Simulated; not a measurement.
## Structures of TaP₂: which is lowest?

Plane-wave DFT with scalar-relativistic PAW potentials, cutoff 420 eV, Γ-centred meshes chosen by cell and gap, Gaussian smearing with energies taken to zero width. Every cell was relaxed (cell and atoms) in a run of its own, within the symmetry of its start. Functional: PBEsol.

Relaxed structures (starts from databases or built by putting these elements on another compound's sites):
A. P6_422, 9 atoms in the computed cell, a = 4.640 Å, c = 6.768 Å; sites (symmetry × multiplicity) Ta 222 × 3, P ..2 × 6; start: built
B. C2/m, 6 atoms in the computed cell, a = 8.818 Å, b = 3.246 Å, c = 7.471 Å, β = 119.2°; sites (symmetry × multiplicity) Ta m × 4, P m × 4 + m × 4; start: built

Task: Rank them by energy. Could pressure change the order?

Result:
| structure | group | E − E(lowest) (meV/atom) | V (Å³/atom) | gap on mesh (eV) |
| --- | --- | --- | --- | --- |
| B | C2/m | 0.0 | 15.56 | 0.00 |
| A | P6_422 | 302 | 14.02 | 0.00 |

B is lowest, 302 meV/atom under A. A is denser by 1.53 Å³/atom, so pressure favours it: ΔE/ΔV, with ΔE in eV and 1 eV/Å³ = 160.2 GPa, gives about 32 GPa for equal enthalpy if both cells were rigid; at such pressures compression changes ΔV much, so this is a scale only. Other structures may lie lower than all of these, and vibrations aren't counted.

Spin-orbit coupling is left out, which matters for the bands of heavy elements.

Cost: of two timed runs behind this (PBEsol cell relaxation; inputs of 6 to 9 atoms), the shorter needed 77 s of wall time and the longer 2.3 min, on 1 to 2 threads of Arm Neoverse V1 or Intel Xeon 6975P-C (Granite Rapids). Launch command of the longer: `dft run input.yaml --threads 1 --pin off --max-ram 2560MiB --backend cpu --events-out ev --progress --plain --runs-dir out`. The hosts were shared, and the program was a development build.
